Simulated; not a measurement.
**Ir2P: strain energy, fitted**

Ir2P, Fm-3m, a = 5.586 Å. The structure is a COD entry; whether it is the stable form wasn't checked. The program: PBE, PAW, 420 eV, Γ-centred 10×10×6 mesh on 6 atoms, Gaussian smearing 0.10 eV; no spin polarisation. Series: strain along c alone, the other axes held, atoms fixed by symmetry; x is the strain in per cent. The axes a, b, c are those of the computed cell (3.950, 3.950, 5.586 Å), along [1 1 0], [-1 1 0], [0 0 1] of the cell named above. y is the free energy over the unstrained cell, V0 = 14.525 Å³/atom.

| x (%) | y (meV/atom) |
| --- | --- |
| -4.5 | ? |
| -3.0 | 24.67 |
| -1.5 | 5.58 |
| 0.0 | 0.00 |
| 1.5 | 6.07 |
| 3.0 | 22.13 |
| 4.5 | 46.80 |

**Question.** Fit y = c2 x² + c3 x³ to the other rows, turn c2 into a modulus, and predict the missing energy.

**Answer.** Least squares on the rows shown. y = 2.5769 x² − 0.056958 x³. In eV per unit strain² c2 is 25.77; this is C33 with relaxed ions (E = ½ C33 V0 ε²): 2 × 25.77 × 160.2 / (14.525) = 568 GPa. The unstrained cell keeps some stress along the strain, worth a slope of 0.36 meV/atom per %, which the form leaves out. At x = -4.5 the fit asked for gives 57.37 meV/atom. The run gave 59.32 meV/atom, so the fit is 1.95 meV/atom too low, 3.3 % of the span of the series, against an rms of 0.36 meV/atom on the fitted rows. The row lies outside the fitted range. With a term in x⁴ added, a fit to the same known rows predicts 55.22 meV/atom, further off still.

Spin–orbit coupling is left out, which can shift energies with elements as heavy as these.

Timing: 7 of the runs behind this (PBE single point; inputs of 6 atoms) needed 14 to 24 s of wall time each (median 17 s), on one thread (processor not recorded). Launch command of the longest: `dft run input.yaml --threads 1 --pin off --max-ram 1331MiB --backend cpu --events-out ev --progress --plain --runs-dir out`. The program was a development build.
